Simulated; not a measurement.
Notes on Ba3P2O8

```yaml
crystal:
  lattice:
    - [2.03561, -5.22377, 0.00000]
    - [2.03561, -2.21526, -4.73080]
    - [5.68479, 5.22377, 0.00000]
  atoms:
    - { symbol: Ba, position: [0.41600, 0.79200, 0.62400] }
    - { symbol: Ba, position: [0.58400, 0.20800, 0.37600] }
    - { symbol: O, position: [0.67400, 0.66300, 0.01100] }
    - { symbol: O, position: [0.32600, 0.33700, 0.98900] }
    - { symbol: Ba, position: [0.00000, 0.00000, 0.00000] }
    - { symbol: O, position: [0.02700, 0.25800, 0.31200] }
    - { symbol: O, position: [0.02700, 0.71500, 0.31200] }
    - { symbol: O, position: [0.57000, 0.71500, 0.31200] }
    - { symbol: O, position: [0.97300, 0.74200, 0.68800] }
    - { symbol: O, position: [0.43000, 0.28500, 0.68800] }
    - { symbol: O, position: [0.97300, 0.28500, 0.68800] }
    - { symbol: P, position: [0.82400, 0.58800, 0.23600] }
    - { symbol: P, position: [0.17600, 0.41200, 0.76400] }
```

Method: PBE, no spin polarisation; PAW, plane waves to 420 eV, 6×6×6 Γ-centred mesh, fermi-dirac occupations (width 0.1 eV), atoms fixed.

Task: Is it stable against the elements?

Result: -2.86 eV an atom against the elements' usual phases (free molecules for gases, crystals otherwise, with no correction for O₂ or N₂), so it is bound against them; other compounds may still compete. Relaxing would lower it.

Task: Is there a gap, and of what kind?

Result: The gap is 5.28 eV, indirect (the least direct gap found is 5.32 eV). A semilocal functional usually gives too small a gap.

Task: How is the charge shared?

Result: Bader charges in e: Ba +1.62, P +3.67, O -1.52. In the mean P gives up most and O takes most.

Task: Which atom feels the largest force, and which way?

Result: The largest is on O4 (and as large on other atoms): 0.94 eV/Å, components (-0.85, -0.33, -0.21). It makes 0° with the line to a nearest neighbour, P13 at 1.58 Å, pointing towards it.

Task: What does the stress say?

Result: The pressure is 0.6 GPa (compression positive), so with the atoms held at these fractions the cell would first expand; the forces are large, so a full relaxation may end otherwise. The principal stresses -0.8, 1.4, 1.4 GPa differ, so its shape would change too.

Origin: a database entry at a rescaled volume.

Cost: the run behind this (13 atoms in its input) took 2.2 min on one thread (processor not recorded). The program was a development build.
